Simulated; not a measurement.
How far is PAW off for SbAs?

```
CELL_PARAMETERS angstrom
2.01275 1.16206 3.61233
-2.01275 1.16206 3.61233
0.00000 -2.32412 3.61233
ATOMIC_POSITIONS crystal
Sb 0.50000 0.50000 0.50000
As 0.00745 0.99255 0.00000
```

Atoms are numbered in the order listed.

Conventional cell: a = 6.972 Å, b = 4.025 Å, c = 4.295 Å, α = 90.00°, β = 122.76°, γ = 90.00°. Around Sb (atom 1) lie 6 As at 2.92 to 2.96 Å. As (atom 2) is surrounded by 6 Sb at 2.92 to 2.96 Å.

The geometry is COD entry 9001315, unchecked; take it as a test cell. The listed cell was then made from it by scaling, straining or moving an atom.

No spin–orbit coupling, which matters for the heavy atoms here.

All numbers are computed: DFT, PBE, PAW with the program's default frozen-core files, scalar-relativistic; DFT, PBE, all-electron PAW with datasets made for the crystal, scalar-relativistic; DFT, PBE, all-electron LAPW, scalar-relativistic.

For PAW: a Γ-centred 10×10×10 k mesh, Fermi–Dirac smearing of 0.05 eV, cutoff 420 eV, no spin polarisation. The crystal-made all-electron datasets (AE datasets) take a cutoff of 180 eV at this cell. LAPW targets a basis error of 0.5 meV/atom. The runs share mesh, smearing and spin set-up. Plane-wave (PAW) pressures include the program's estimate of the Pulay term.

Stress and pressure are positive in compression.

The change that made this cell: atom 2 (As) moved by (0.0300, 0.0000, 0.0000) Å.

Spin–orbit coupling is left out, which moves gradients at and beside heavy atoms by some per cent and at worst by a factor of two.

In a metal, gradients converge slowly with the k mesh: the values move by tens of per cent from one mesh to another, at times in sign, so only the comparison on one mesh counts.

```
                             quantity     PAW  AE datasets    LAPW
                       pressure (GPa)   -1.08        -1.08   -1.07
                      stress xx (GPa)    0.39         0.38    0.39
                      stress yy (GPa)    0.33         0.32    0.33
                      stress zz (GPa)   -3.94        -3.94   -3.93
               force on Sb1, x (eV/Å)  -0.076       -0.076  -0.076
               force on As2, x (eV/Å)   0.076        0.076   0.076
field gradient Vzz at Sb1 (10²¹ V/m²)    2.58         2.52       –
field gradient Vzz at As2 (10²¹ V/m²)    4.36         4.35       –
```

PAW's pressure differs from the LAPW value by about 0.01 GPa or less.

Run times: 3 timed runs behind this (inputs of 2 atoms) took 23 s to 1.8 min of wall time each, on one thread (processor not recorded). The program was a development build.
